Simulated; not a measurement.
**HgF2 with an Hg vacancy: a run for the field gradients**

```yaml
crystal:
  lattice:
    - [0.0, 5.54, 5.54]
    - [5.54, 0.0, 5.54]
    - [5.54, 5.54, 0.0]
  atoms:
    - { symbol: Hg, position: [0.0, 0.0, 0.5] }
    - { symbol: Hg, position: [0.0, 0.5, 0.0] }
    - { symbol: Hg, position: [0.0, 0.5, 0.5] }
    - { symbol: Hg, position: [0.5, 0.0, 0.0] }
    - { symbol: Hg, position: [0.5, 0.0, 0.5] }
    - { symbol: Hg, position: [0.5, 0.5, 0.0] }
    - { symbol: Hg, position: [0.5, 0.5, 0.5] }
    - { symbol: F, position: [0.125, 0.125, 0.125], spin: 0.5 }
    - { symbol: F, position: [0.125, 0.125, 0.625], spin: 0.5 }
    - { symbol: F, position: [0.125, 0.625, 0.125], spin: 0.5 }
    - { symbol: F, position: [0.125, 0.625, 0.625] }
    - { symbol: F, position: [0.625, 0.125, 0.125], spin: 0.5 }
    - { symbol: F, position: [0.625, 0.125, 0.625] }
    - { symbol: F, position: [0.625, 0.625, 0.125] }
    - { symbol: F, position: [0.625, 0.625, 0.625] }
    - { symbol: F, position: [0.375, 0.375, 0.375] }
    - { symbol: F, position: [0.375, 0.375, 0.875] }
    - { symbol: F, position: [0.375, 0.875, 0.375] }
    - { symbol: F, position: [0.375, 0.875, 0.875], spin: 0.5 }
    - { symbol: F, position: [0.875, 0.375, 0.375] }
    - { symbol: F, position: [0.875, 0.375, 0.875], spin: 0.5 }
    - { symbol: F, position: [0.875, 0.875, 0.375], spin: 0.5 }
    - { symbol: F, position: [0.875, 0.875, 0.875], spin: 0.5 }
magnetization:
  spin_polarized: true
kpoints:
  mp_grid: { grid: [3, 3, 3] }
scf:
  occupation: { method: fermi_dirac, width: 0.01 }
  max_iter: 50
hamiltonian:
  xc: pbe
  pseudopotentials: { kind: paw }
output:
  forces: true
  stress: true
  populations: true
  efg: { quadrupole_moments_barn: { Hg: 0.387 }, contact_densities: true }
```

```sh
dft run input.yaml --threads 1 --pin off --max-ram 3072MiB --backend cpu --events-out ev --progress --plain --runs-dir out
```

**Question.** What happens when this input is run?

**Answer.** The program refused the input. The input holds a misspelt key. The program says:

```
Error: YAML parse error: error: line 35 column 3: unknown field `occupation`, expected one of max_iter, algorithm, n_extra_bands, self_checks, convergence, lower_state_search, omitted_lower_state_checks, lower_solution_reach, mixing, occupations, eigensolver, initial_density, exx
  --> <input>:35:3
   |
33 |   mp_grid: { grid: [3, 3, 3] }
34 | scf:
35 |   occupation: { method: fermi_dirac, width: 0.01 }
   |   ^ unknown field `occupation`, expected one of max_iter, algorithm, n_extra_bands, self_checks, convergence, lower_state_search, omitted_lower_state_checks, lower_solution_reach, mixing, occupations, eigensolver, initial_density, exx
36 |   max_iter: 50
37 | hamiltonian:
   |
```

Against a sound input the change was `scf.occupations`: occupations → occupation; `scf.max_iter`: not typed → 50.

With the sound settings the run converges and gives V_zz (10²¹ V/m²) Hg1 -5.05 (η 0.29), F8 -10.29 (η 0.00), F11 -0.28 (η 0.00), and under 0.004 at the other sites; a site carries the number of its first atom in the input. The defect repeats with the cell of 23 atoms, so it feels its images: sites between two images don't show the values beside a lone defect, and zeros or small values of η there can come from the images' arrangement. The defect cell has no gap above 0.1 eV on its mesh, so the values can hang on the smearing and the k-mesh. Spin–orbit coupling is left out, which by the program's warning shifts gradients at and beside heavy atoms such as Hg by some per cent, and by up to a factor of two. The neighbours have not yet relaxed around the defect (largest force 0.46 eV/Å), so a real crystal will differ.
